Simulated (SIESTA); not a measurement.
## K2S under changes of volume

One of the cells (34.638 Å³/atom); the others are scaled copies at fixed shape and fractional positions:

```
CELL_PARAMETERS angstrom
0.00000 3.73149 3.73149
3.73149 0.00000 3.73149
3.73149 3.73149 0.00000
ATOMIC_POSITIONS crystal
K 0.25000 0.25000 0.25000
K 0.75000 0.75000 0.75000
S 0.00000 0.00000 0.00000
```

The cell is a database's computed one.

* Program: SIESTA 5.4.2
* Functional: PBE
* Potentials or basis: PseudoDojo 0.4 standard (PBE files)
* Basis: DZP (energy shift 0.003 Ry; two zetas on semicore shells; d shell added on K)
* Grid cutoff: 800 Ry
* Energy shift: 0.003 Ry
* k mesh: 6 × 6 × 6
* Occupations: fermi-dirac, width 0.05 eV
* Spin: no spin polarisation

| volume (Å³/atom) | energy over the lowest point (meV/atom) | pressure (GPa) | gap on the mesh (eV) |
| --- | --- | --- | --- |
| 31.921 | 14.93 | 1.9 | 2.60 |
| 32.601 | 8.11 | 1.3 | 2.55 |
| 33.280 | ? | ? | ? |
| 34.638 | 0.00 | 0.0 | 2.39 |
| 35.317 | 0.77 | -0.4 | 2.34 |
| 35.997 | 3.01 | -0.7 | 2.29 |

Task: What does the run at 33.280 Å³/atom give?

Result: Energy over the lowest point 3.52 meV/atom; pressure 0.8 GPa; gap on the mesh 2.49 eV.

Worked out: A Birch-Murnaghan fit of order 3 (a polynomial in V^(-2/3)) to the other rows has its minimum at 34.64 Å³/atom with B0 = V·E''(V) = 19.5 GPa and B' = 4.1. It gives 3.49 meV/atom at 33.280 Å³/atom, against the run's 3.52, and -dE/dV = 0.8 GPa, against 0.8. A straight line through the other rows of the gap, of slope -2.59 eV per unit of ln V, gives 2.49 eV, against the run's 2.49.

Energies are extrapolated to zero smearing.

Caveats: the basis of atomic orbitals isn't converged, which shifts pressures, moduli and gaps.

A mesh can miss the band edges.

Cost: 6 timed runs behind this (PBE single point; inputs of 3 atoms) took 41 to 50 s of wall time each (median 47 s), on one thread of Arm Neoverse V2. Launch command of the longest: `siesta < K2S.fdf > K2S.out 2>&1`. The hosts were shared, so the times are rough.
